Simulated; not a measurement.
Take a crystal in which N has been replaced by Sb on all its sites, with the cell rescaled by a rough guess (in some cases also distorted within its space group) and nothing relaxed:

```
Y Sb
1.0
     0.00000    3.01827    3.01827
     3.01827    0.00000    3.01827
     3.01827    3.01827    0.00000
Y Sb
1 1
Cartesian
  0.0000 0.0000 0.0000
  4.5274 4.5274 4.5274
```

All numbers below come from an electronic-structure code, DFT PBE, scalar-relativistic, plane waves, PAW.

Settings: cutoff 420 eV, Γ-centred mesh 8×8×8 on the computed 2-atom cell, Gaussian smearing of 0.02 eV; no spin polarisation.

Q: Will this cell want to expand or contract, and how hard?

A: The pressure is 35.1 GPa (positive in compression), so the cell would expand.

Q: Is it a metal on this mesh?

A: No: the gap is 0.65 eV, the least direct gap 0.65 eV.

Q: What is its energy against the elements in their standard states?

A: +0.496 eV/atom at this unrelaxed geometry, with the elements in the same functional.

Spin-orbit coupling is left out, which matters for the bands of heavy elements.

Cost: 3 timed runs behind this (inputs of 2 atoms) took 5.6 to 18 s of wall time each, on one thread (processor not recorded). For example: PBE single point, 5.6 s. The program was a development build.
